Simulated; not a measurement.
**CaGaSiH: energy along a strain**

CaGaSiH, P3m1, a = 4.091 Å, c = 4.763 Å (as given, not relaxed at this level: -1.1 GPa, forces to 0.14 eV/Å). The structure is a COD entry; whether it is the stable form wasn't checked. The program: r2SCAN, PAW, 500 eV, Γ-centred 12×12×8 mesh on 4 atoms, Gaussian smearing 0.05 eV; no spin polarisation. Cell vectors (Å): 4.091 0.000 0.000; -2.046 3.543 0.000; 0.000 0.000 4.763. The cell is strained by x per cent times the pattern (0 1 0 0 0 0) in the order xx yy zz yz xz xy (engineering shears), with fractional coordinates held. y is the free energy over the start, V0 = 17.259 Å³/atom.

```tsv
x (%)	y (meV/atom)
-2.00	?
-1.00	-0.50
0.00	0.00
0.50	0.93
1.50	4.06
2.00	6.22
```

Problem. Fit y = c1 x + c2 x² + c3 x³ to the other rows, get the stiffness along the pattern, and predict the missing energy.

Solution. Least squares on the rows shown. y = 1.420 x + 0.8951 x² − 0.02506 x³. The clamped-ion stiffness p·C·p = 2 × 8.951 eV × 160.2 / 17.259 Å³ = 166 GPa, which is C22 in these axes (second derivative at the start, which stands under stress). At x = -2.00 the fit asked for gives 0.94 meV/atom. The run gave 0.93 meV/atom, so the fit is 0.01 meV/atom too high, a small miss on the scale of the series. The form still works here, 33 % of the fitted range beyond its end.

Run times: 6 of the runs behind this (r2SCAN single point; inputs of 4 atoms) took 42 s to 2.3 min of wall time each (median 1.9 min), on one thread of Arm Neoverse V1. Launch command: `dft run input.yaml --threads 1 --pin off --max-ram 2560MiB --backend cpu --events-out ev --progress --plain --runs-dir out`. The hosts were shared with other jobs. The program was a development build.
